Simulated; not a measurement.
Runs of the program on AlAs. It takes space group Fm-3m (No. 225, cubic). Conventional cell: a = 5.297 Å, b = 5.297 Å, c = 5.297 Å, α = 90.00°, β = 90.00°, γ = 90.00°. As (site symmetry m-3m) is surrounded by 6 Al at 2.65 Å. Al (site symmetry m-3m) has 6 As at 2.65 Å as nearest neighbours. Measurements of this composition are mostly on another form, of space group No. 216.

```tsv
task	level	cell	points for each segment of the path	gap on the mesh (eV)	pressure (GPa)	relaxed volume (Å³/atom)
relaxation of cell and atoms	RPBE+D4	relaxed	-	none	0.0	(a)
band structure	PBEsol	as given	14	none	-2.5	-
relaxation of cell and atoms	revPBE+D3(BJ)	relaxed	-	none	0.0	(b)
band structure	LDA	as given	14	none	-4.2	-
relaxation of cell and atoms	PBEsol+D4	relaxed	-	none	0.0	17.63
```

Alike in all rows: potentials or basis built-in PAW; no spin polarisation; k mesh 9 × 9 × 9; cutoff (eV) 420; smearing fermi-dirac 0.05 eV.

Estimate the missing entries.

(a) 17.46; (b) 17.47.

Caveats: the PAW data sets come from PBE, with cores solved anew for the run's functional, which leaves a small shift of forces and pressure; the plane-wave basis is chosen anew once the cell has moved, so the energies of steps on either side of that aren't comparable (some runs); pairwise dispersion overbinds metals, which lowers pressure and volume (some runs).

A k mesh can miss the band edges, and the runs leave out spin-orbit coupling on As.

A gap of «none» marks a metal or a gap under the smearing width.

Runs at the PBE level aren't shown here.

Wall times with 2 atoms in the input: PBEsol band structure, 1.8 s; LDA band structure, 2.2 s; revPBE+D3(BJ) cell relaxation, 3.6 s; PBEsol+D4 cell relaxation, 4 s; RPBE+D4 cell relaxation, 4.2 s. They ran on 2 threads of Arm Neoverse V1. Launch command: `dft run input.yaml --threads 2 --pin off --max-ram 5632MiB --backend cpu --events-out ev --progress --plain --runs-dir out`. This isn't a like-for-like benchmark. The hosts were shared, and the program was a development build.
